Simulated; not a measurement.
# Bi2Te2Se (R-3m): settings compared

Aim: see how the results for Bi2Te2Se move with the level of theory and the settings. Levels: RPBE+D4, r2SCAN+rVV10. Tasks: relaxation of cell and atoms.

Everything below comes from runs of the program. Logs are shortened: lines on timing, memory, paths and dates and some standing lists are left out, and cuts for length are marked.

## (1) The structure

The structure is trigonal, space group R-3m (No. 166). Conventional cell: a = 4.322 Å, b = 4.322 Å, c = 31.757 Å, α = 90.00°, β = 90.00°, γ = 120.00°. Bi (site symmetry 3m) is surrounded by 3 Te at 3.05 Å and 3 Se at 3.11 Å. Te (site symmetry 3m) is surrounded by 3 Bi at 3.05 Å. Around Se (site symmetry -3m) lie 6 Bi at 3.11 Å.

The cell is a database's computed one.

## (2) Relaxation of cell and atoms, RPBE+D4

input.yaml reads:

```yaml
crystal:
  lattice:
    - [2.1609687617, 1.2476358963, 10.5855712543]
    - [-2.1609687617, 1.2476358963, 10.5855712543]
    - [0.0, -2.4952717926, 10.5855712543]
  atoms:
    - { symbol: Bi, position: [0.39172124, 0.39172124, 0.39172124] }
    - { symbol: Bi, position: [0.60827876, 0.60827876, 0.60827876] }
    - { symbol: Te, position: [0.78040487, 0.78040487, 0.78040487] }
    - { symbol: Te, position: [0.21959513, 0.21959513, 0.21959513] }
    - { symbol: Se, position: [0.0, 0.0, 0.0] }
hamiltonian:
  xc: rpbe
  pseudopotentials: { kind: paw }
  dispersion: d4
kpoints:
  mp_grid: { grid: [7, 7, 7] }
scf:
  occupations: { method: fermi_dirac, width: 0.05 }
output:
  forces: true
  stress: true
relax:
  f_tol: 0.01
  max_steps: 40
  cell: { stress_tol: 0.05 }
```

Potentials or basis: built-in PAW.

Run with:

```bash
dft run input.yaml --threads 2 --pin off --max-ram 5120MiB --backend cpu --events-out ev --progress --plain --runs-dir out
```

What it wrote:

```text
Warning: RAYON_NUM_THREADS=2 ignored (pool sized by the plan → 2); use --threads N
basis.fft_grid_basis auto: the FFT boxes are laid along the combinations [[1, 0, -1], [0, 1, -1], [0, 0, 1]] of the cell's own vectors, 4.322, 4.322 and 10.876 Å long. The dense box has 30×30×75 points. Along the cell's own vectors, as sized, it would have 75×75×75, 6.25 times as many. Of the 12 symmetry operations that the crystal satisfies within crystal.symmetry.tolerance (time reversal apart; of a slab, those that keep its plane) the dense box along the cell's own vectors carries 12, and the one as laid loses 8 of those. basis.fft_grid_basis: typed keeps the cell's own vectors: state it where this run's energies or levels are differenced outside the engine with another run's, or held beside a run that keeps those vectors.
Engine: dft, aarch64-unknown-linux-gnu
Pseudopotentials: kind: paw
Pseudopotential: Bi, paw, valence charge 15, recommended cutoff 420 eV (normal), Bi.paw
Pseudopotential: Te, paw, valence charge 16, recommended cutoff 420 eV (normal), Te.paw
Pseudopotential: Se, paw, valence charge 16, recommended cutoff 420 eV (normal), Se.paw
Functional definition: RPBE
  parameter kappa = 0.804
  parameter beta = 0.06672455060314922
  exchange = rpbe_x(kappa = kappa, mu = beta*pi^2/3)
  correlation = pbe_c(beta = beta)
Crystal: 5 atoms, lattice volume = 171.239 Å³
Basis set: ecut = 420 eV, 3335 PW (Γ), FFT grids on a1−a3, a2−a3, a3, exchange–correlation on 60×60×150 points (8 copies of the dense FFT grid, shifted against one another)
Bands: 47, of which v1, the nominal top of the filled ones, is band 39 counted from 1 (38 counted from 0)
Symmetry: 12 space group operations
Space group: R-3m (ITA 166), of the structure as read, at distance tolerance 5.6e-5 Å
k-points: 44 of 343
Non-local potential: Bi, projectors of the file, l = 0: 2, l = 1: 2, l = 2: 2, l = 3: 2
Non-local potential: Te, projectors of the file, l = 0: 2, l = 1: 2, l = 2: 2, l = 3: 2
Non-local potential: Se, projectors of the file, l = 0: 2, l = 1: 2, l = 2: 3, l = 3: 1
PAW form: soft (Blöchl's): semilocal exchange-correlation on the pseudo side does not see the compensation charge
PAW frozen core: Bi, regenerated for the run's functional, and the local potential with it (the file was generated under x = pbe(κ = 0.804, μ = 0.2195149727645171), c = pbe(β = 0.06672455060314922))
PAW frozen core: Te, regenerated for the run's functional, and the local potential with it (the file was generated under x = pbe(κ = 0.804, μ = 0.2195149727645171), c = pbe(β = 0.06672455060314922))
PAW frozen core: Se, regenerated for the run's functional, and the local potential with it (the file was generated under x = pbe(κ = 0.804, μ = 0.2195149727645171), c = pbe(β = 0.06672455060314922))
PAW one-centre angular grid: Bi, 590 points (default); XC on 64 Gauss nodes
PAW one-centre angular grid: Te, 590 points (default); XC on 64 Gauss nodes
PAW one-centre angular grid: Se, 590 points (default); XC on 64 Gauss nodes
Initial density: superposition of atomic densities (neutral atoms: chi_scale 0, normalization atom), corrected by the library's trained network
Initial wavefunctions: pseudopotential atomic-orbital guess
Functional: x = rpbe, c = pbe(β = 0.06672455060314922)
SCF iter   1: F=—  HF=-44282.579765 eV  |F-HF|=—  |Δ(HF+E_count)|=         —  Δρ=2.18e-3  dr2=6.77e-3  ethr=1.77e-3  ⟨swp⟩=8.9  Hψ=8913  notcnv=0  defer=3
preconditioner: auto → Resta (q_TF=auto, 2.393 Å⁻¹)  ε∞=4.0  [insulator: Δε(μ)=0.541 eV  Ē_g=8.656 eV  σ=0.050 eV  W_gap=0.99  n_scr=44 (ndim 8)  ℏωp=15.0 eV  f_vac=0.050  D(μ)=0.00/eV (n_scr^D=0)  ε∞_Penn≈4.0]
SCF iter   2: F=—  HF=-44282.577730 eV  |F-HF|=—  |Δ(HF+E_count)|=   2.03e-3  Δρ=9.88e-4  dr2=1.76e-3  ethr=8.68e-6  ⟨swp⟩=2.1  Hψ=4161  notcnv=0  defer=23
SCF iter   3: F=—  HF=-44282.578709 eV  |F-HF|=—  |Δ(HF+E_count)|=   9.79e-4  Δρ=4.81e-4  dr2=5.87e-4  ethr=2.25e-6  ⟨swp⟩=2.0  Hψ=2398  notcnv=0  defer=23
SCF iter   4: F=—  HF=-44282.579132 eV  |F-HF|=—  |Δ(HF+E_count)|=   4.24e-4  Δρ=1.98e-4  dr2=4.63e-4  ethr=7.53e-7  ⟨swp⟩=2.0  Hψ=2582  notcnv=0  defer=23
SCF iter   5: F=—  HF=-44282.579163 eV  |F-HF|=—  |Δ(HF+E_count)|=   3.08e-5  Δρ=7.52e-5  dr2=1.51e-5  ethr=5.94e-7  ⟨swp⟩=2.0  Hψ=2321  notcnv=0  defer=23
SCF iter   6: F=—  HF=-44282.579083 eV  |F-HF|=—  |Δ(HF+E_count)|=   8.01e-5  Δρ=3.27e-5  dr2=2.84e-6  ethr=1.94e-8  ⟨swp⟩=2.1  Hψ=3729  notcnv=0  defer=23
SCF iter   7: F=—  HF=-44282.579089 eV  |F-HF|=—  |Δ(HF+E_count)|=   5.84e-6  Δρ=9.46e-6  dr2=2.12e-7  ethr=3.64e-9  ⟨swp⟩=2.0  Hψ=3728  notcnv=0  defer=23
SCF iter   8: F=-44282.579090 eV  HF=-44282.579090 eV  |F-HF|=1.54e-7  |Δ(HF+E_count)|=   1.08e-6  Δρ=2.98e-6  dr2=2.22e-8  ethr=1.28e-10  ⟨swp⟩=5.8  Hψ=7932  notcnv=0
SCF 1 converged in 8 iterations: F = -44282.579090 eV  dr2 = 2.22e-8
relax step   1: F+E_penalty+E_count = -44282.57909026 eV  Δ(F+E_penalty+E_count) = +0.000e0 eV  max|allowed force component| = 1.741e-1 eV/Å  Δτ_max = 0.0000 Å  P = -1.768 GPa  Ω = 171.239 Å³  (8 SCF iters, dr2 threshold 1.00e-7 eV, accepted)
Crystal: 5 atoms, lattice volume = 156.691 Å³
Basis set: ecut = 420 eV, 3029 PW (Γ), FFT grids on a1−a3, a2−a3, a3, exchange–correlation on 60×60×150 points (8 copies of the dense FFT grid, shifted against one another)
Initial density: handed on by an earlier stage of this run
[... 53 lines left out ...]
preconditioner: auto → Kerker (q_TF=auto, 2.433 Å⁻¹)  [metal: Δε(μ)=0.101 eV  Ē_g=8.840 eV  σ=0.050 eV  W_gap=0.47  n_scr=42 (ndim 8)  ℏωp=15.8 eV  f_vac=0.015  D(μ)=0.05/eV (n_scr^D=0)]
SCF iter   2: F=—  HF=-44282.736497 eV  |F-HF|=—  |Δ(HF+E_count)|=   3.81e-6  Δρ=4.09e-5  dr2=6.01e-6  ethr=1.58e-8  ⟨swp⟩=1.0  Hψ=2068  notcnv=0
SCF iter   3: F=—  HF=-44282.736496 eV  |F-HF|=—  |Δ(HF+E_count)|=   4.56e-7  Δρ=8.49e-6  dr2=4.38e-7  ethr=7.70e-9  ⟨swp⟩=2.0  Hψ=2422  notcnv=0
SCF iter   4: F=—  HF=-44282.736496 eV  |F-HF|=—  |Δ(HF+E_count)|=   1.84e-8  Δρ=6.15e-6  dr2=1.08e-7  ethr=5.62e-10  ⟨swp⟩=2.3  Hψ=3694  notcnv=0
SCF iter   5: F=—  HF=-44282.736496 eV  |F-HF|=—  |Δ(HF+E_count)|=  2.84e-10  Δρ=2.42e-6  dr2=3.06e-8  ethr=1.39e-10  ⟨swp⟩=2.0  Hψ=3785  notcnv=0
SCF iter   6: F=-44282.736496 eV  HF=-44282.736496 eV  |F-HF|=2.69e-9  |Δ(HF+E_count)|=   1.05e-8  Δρ=1.02e-6  dr2=4.32e-9  ethr=2.23e-11  ⟨swp⟩=5.0  Hψ=6994  notcnv=0
SCF 6 converged in 6 iterations: F = -44282.736496 eV  dr2 = 4.32e-9
relax step   6: F+E_penalty+E_count = -44282.73649634 eV  Δ(F+E_penalty+E_count) = -5.099e-5 eV  max|allowed force component| = 1.341e-3 eV/Å  Δτ_max = 0.0024 Å  P = +0.011 GPa  Ω = 155.126 Å³  energy of the carried Pulay correction = +2.488e-3 eV  (6 SCF iters, dr2 threshold 1.74e-8 eV, accepted)
Basis set: ecut = 420 eV, 3021 PW (Γ), FFT grids on a1−a3, a2−a3, a3, exchange–correlation on 60×60×144 points (8 copies of the dense FFT grid, shifted against one another)
Initial wavefunctions: pseudopotential atomic-orbital guess (no wavefunctions were taken with the density)
iter 1 solved again at ethr=2.95e-7 eV; its pass at ethr=3.10e-3 eV (dr2=2.30e-4 eV) is discarded
SCF iter   1: F=—  HF=-44282.734150 eV  |F-HF|=—  |Δ(HF+E_count)|=         —  Δρ=1.02e-4  dr2=2.83e-6  ethr=2.95e-7  ⟨swp⟩=4.0  Hψ=14589  notcnv=0
SCF iter   2: F=—  HF=-44282.734166 eV  |F-HF|=—  |Δ(HF+E_count)|=   1.64e-5  Δρ=5.35e-5  dr2=7.49e-7  ethr=3.63e-9  ⟨swp⟩=2.0  Hψ=3733  notcnv=0
SCF iter   3: F=—  HF=-44282.734168 eV  |F-HF|=—  |Δ(HF+E_count)|=   1.54e-6  Δρ=8.84e-6  dr2=3.73e-8  ethr=9.60e-10  ⟨swp⟩=2.0  Hψ=3132  notcnv=0
SCF iter   4: F=—  HF=-44282.734168 eV  |F-HF|=—  |Δ(HF+E_count)|=   4.17e-8  Δρ=1.86e-6  dr2=3.37e-9  ethr=4.79e-11  ⟨swp⟩=2.0  Hψ=3786  notcnv=0
SCF iter   5: F=—  HF=-44282.734168 eV  |F-HF|=—  |Δ(HF+E_count)|=  6.26e-10  Δρ=4.53e-7  dr2=5.99e-10  ethr=4.31e-12  ⟨swp⟩=2.0  Hψ=3786  notcnv=0
SCF iter   6: F=—  HF=-44282.734168 eV  |F-HF|=—  |Δ(HF+E_count)|=  2.26e-10  Δρ=1.70e-7  dr2=2.50e-10  ethr=1.00e-12  ⟨swp⟩=2.0  Hψ=2389  notcnv=0
SCF iter   7: F=—  HF=-44282.734168 eV  |F-HF|=—  |Δ(HF+E_count)|=  1.09e-10  Δρ=8.35e-8  dr2=1.00e-10  ethr=1.00e-12  ⟨swp⟩=2.0  Hψ=2320  notcnv=0
SCF iter   8: F=-44282.734168 eV  HF=-44282.734168 eV  |F-HF|=7.28e-12  |Δ(HF+E_count)|=  1.46e-11  Δρ=2.07e-8  dr2=2.63e-12  ethr=1.00e-12  ⟨swp⟩=5.0  Hψ=6807  notcnv=0
SCF 7 converged in 8 iterations: F = -44282.734168 eV  dr2 = 2.63e-12
relax step   7: F+E_penalty+E_count = -44282.73416789 eV  Δ(F+E_penalty+E_count) = +2.328e-3 eV  max|allowed force component| = 1.624e-3 eV/Å  Δτ_max = 0.0000 Å  P = +0.008 GPa  Ω = 155.126 Å³  stress off target by 8.87e-3 GPa  SCF on the basis re-selected at this cell (its energy is not comparable with the rows above)  (8 SCF iters)
basis re-selected at this cell: Δ(F+E_penalty+E_count) = +2.328e-3 eV, ΔP = -0.002 GPa vs the last step (what re-selecting the basis moved, of the pressure what is left beyond the Pulay correction that the steps carried, after the strain that the cell walked since its last selection, with what the two solves' SCF thresholds leave and, on support functions, any second-order correction that the steps lacked; it is no measure of the basis error at this ecutwfc). The dense FFT grid was sized anew with the basis: this SCF ran on 30×30×72 points, the steps before it on 30×30×75, so part of this shift can come from that change (see relax.cell in the input reference). This SCF's stress stands 8.87e-3 GPa from its target on what of the cell is left free (relax.cell.stress_tol is 5.00e-2 GPa) and its largest allowed force component is 1.62e-3 eV/Å (relax.f_tol is 1.00e-2 eV/Å): within both
SCF converged after 8 iterations
Free energy (F): -44282.734168 eV
Harris-Foulkes:  -44282.734168 eV  (|F-HF|=7.28e-12)
Internal energy: -44282.733800 eV  (E = F + TS)
E sigma→0 (E₀):  -44282.733984 eV
Entropy (-TS):   -0.000368 eV (-0.074 meV/atom)
Fermi energy:    10.030992 eV
--- Per-component energies (eV) ---
  E_band       = -1064.789920
  E_kinetic    = 1082.865703
  E_local      = -8012.714999  (includes V_loc(G=0)·N_el)
  E_nonlocal   = -97.234131
  E_hartree    = 3833.293607
  E_xc         = -658.360093
  E_vxc        = -596.653165  (∫ρ·V_xc dr)
  E_paw        = -32615.151007  (= ΣΔE_a)
  E_vpaw       = -1107.638702  (= ΣTr[D̂ρ^β])
  E_aug_tail   = -0.001766  (compensation charges beyond the density's cutoff)
  E_ewald      = -7810.726806
  E_disp       = -4.467523  (pairwise vdW)
  E_core_change = -0.236784  (= ΣΔE_core)
  E_smearing   = -0.000368  (= −TS)
  E_closure    = 0.000000  (closes the sum)
  Σ components = -44282.734168   (vs F -44282.734168, Δ=0.00e0)
--- Forces (eV/Å), atoms counted from 1 ---
  atom   1  Bi    -0.00000000    -0.00000000     0.00013340
  atom   2  Bi     0.00000000     0.00000000    -0.00013340
  atom   3  Te    -0.00000000    -0.00000000     0.00162419
  atom   4  Te     0.00000000     0.00000000    -0.00162419
  atom   5  Se     0.00000000     0.00000000     0.00000000
  max |Σ_I F_I| component: 4.34e-19 eV/Å
--- Stress (GPa, compression-positive) ---
        0.008871       0.000000      -0.000000
        0.000000       0.008871       0.000000
       -0.000000       0.000000       0.006666
  P = ⅓ Tr σ = 0.0081 GPa (0.081 kbar)
--- Relaxed structure (6 steps of the walk, 6 accepted, 1 SCFs on fresh bases) ---
  F+E_penalty+E_count = -44282.73416789 eV   max|allowed force component| = 1.624e-3 eV/Å   (the final SCF, on the basis selected at the relaxed cell)
  cell:  # Å, volume = 155.1264 Å³
    - [2.1328568512800214, 1.2314054772294576, 9.844004449483942]
    - [-2.1328568512800214, 1.2314054772294576, 9.844004449483942]
    - [-2.875775839915536e-34, -2.462810954458915, 9.844004449483942]
  atoms:
    - { symbol: Bi, position: [0.39513907287985406, 0.39513907287985406, 0.39513907287985406] }
    - { symbol: Bi, position: [0.604860927120146, 0.604860927120146, 0.604860927120146] }
    - { symbol: Te, position: [0.788948313969813, 0.788948313969813, 0.788948313969813] }
    - { symbol: Te, position: [0.21105168603018704, 0.21105168603018704, 0.21105168603018704] }
    - { symbol: Se, position: [-2.1850163577106766e-19, -2.1850163577106776e-19, -2.185016357710677e-19] }
```

Run time: 45 s. Hardware: 2 threads of Arm Neoverse V2, shared host; peak memory 0.63 GiB.

What came out:

* Free energy: -44282.7342 eV
* Relaxed volume: 31.03 Å³/atom
* Relaxed cell: a = 10.147 Å, b = 10.147 Å, c = 10.147 Å, α = 24.27°, β = 24.27°, γ = 24.27°
* Space group after relaxing (to 0.05 Å): R-3m (No. 166)
* Energy gained by relaxing: 31.0 meV/atom
* Ionic steps: 7
* Pressure after relaxing: 0.0 GPa

Step by step:
| step | energy change (eV) | largest force (eV/Å) | volume (Å³) |
| --- | --- | --- | --- |
| 1 | 0.0000 | 0.1741 | 171.24 |
| 2 | -0.1168 | 0.3088 | 156.69 |
| 3 | -0.1452 | 0.0528 | 152.89 |
| 4 | -0.1561 | 0.0658 | 155.66 |
| 5 | -0.1574 | 0.0167 | 155.17 |
| 6 | -0.1574 | 0.0013 | 155.13 |
| 7 | -0.1551 | 0.0016 | 155.13 |

Final structure:
```
Bi Te Se
1.0
     2.13286    1.23141    9.84400
    -2.13286    1.23141    9.84400
     0.00000   -2.46281    9.84400
Bi Te Se
2 2 1
Direct
  0.39514 0.39514 0.39514
  0.60486 0.60486 0.60486
  0.78895 0.78895 0.78895
  0.21105 0.21105 0.21105
  0.00000 0.00000 0.00000
```

Caveat: the plane-wave basis is chosen anew once the cell has moved, so the energies of steps on either side of that aren't comparable; spin-orbit coupling is left out, which moves the levels of the heavy elements; the PAW data sets come from PBE, with cores solved anew for the run's functional, which leaves a small shift of forces and pressure.

## (3) Relaxation of cell and atoms, r2SCAN+rVV10

input.yaml: that of step 2 with these lines changed.

```diff
@@ -12,5 +12,5 @@
 hamiltonian:
-  xc: rpbe
+  xc: r2scan
   pseudopotentials: { kind: paw }
-  dispersion: d4
+  dispersion: rvv10
 kpoints:
```

Potentials or basis: built-in PAW.

Run with:

```bash
dft run input.yaml --threads 2 --pin off --max-ram 5120MiB --backend cpu --events-out ev --progress --plain --runs-dir out
```

It took 2.4 min on 2 threads of Arm Neoverse V2, shared host; peak memory 1.2 GiB.

Results (log left out):

```
Free energy                            : -44279.6399 eV
Relaxed volume                         : 32.97 Å³/atom
Relaxed cell                           : a = 10.575 Å, b = 10.575 Å, c = 10.575 Å, α = 23.48°, β = 23.48°, γ = 23.48°
Space group after relaxing (to 0.05 Å) : R-3m (No. 166)
Energy gained by relaxing              : 3.8 meV/atom
Ionic steps                            : 7
Pressure after relaxing                : 0.0 GPa
Band gap on the k mesh                 : 0.51 eV
```

Step by step:
| step | energy change (eV) | largest force (eV/Å) | volume (Å³) |
| --- | --- | --- | --- |
| 1 | 0.0000 | 0.0309 | 171.24 |
| 2 | -0.0023 | 0.1165 | 161.69 |
| 3 | -0.0177 | 0.0353 | 165.54 |
| 4 | -0.0189 | 0.0100 | 165.25 |
| 5 | -0.0193 | 0.0295 | 164.91 |
| 6 | -0.0194 | 0.0004 | 164.85 |
| 7 | -0.0188 | 0.0004 | 164.85 |

Final structure:
```
CELL_PARAMETERS angstrom
2.15168 1.24227 10.27878
-2.15168 1.24227 10.27878
0.00000 -2.48454 10.27878
ATOMIC_POSITIONS crystal
Bi 0.39324 0.39324 0.39324
Bi 0.60676 0.60676 0.60676
Te 0.78353 0.78353 0.78353
Te 0.21647 0.21647 0.21647
Se 0.00000 0.00000 0.00000
```

Caveat: odd divisions of the mesh miss points on the zone boundary, where band edges often lie, so the gap on the mesh can be too wide; the plane-wave basis is chosen anew once the cell has moved, so the energies of steps on either side of that aren't comparable; spin-orbit coupling is left out, which as a rule narrows the gap of such compounds by several tenths of an eV; the PAW data sets come from PBE, with cores solved anew for the run's functional, which leaves a small shift of forces and pressure.
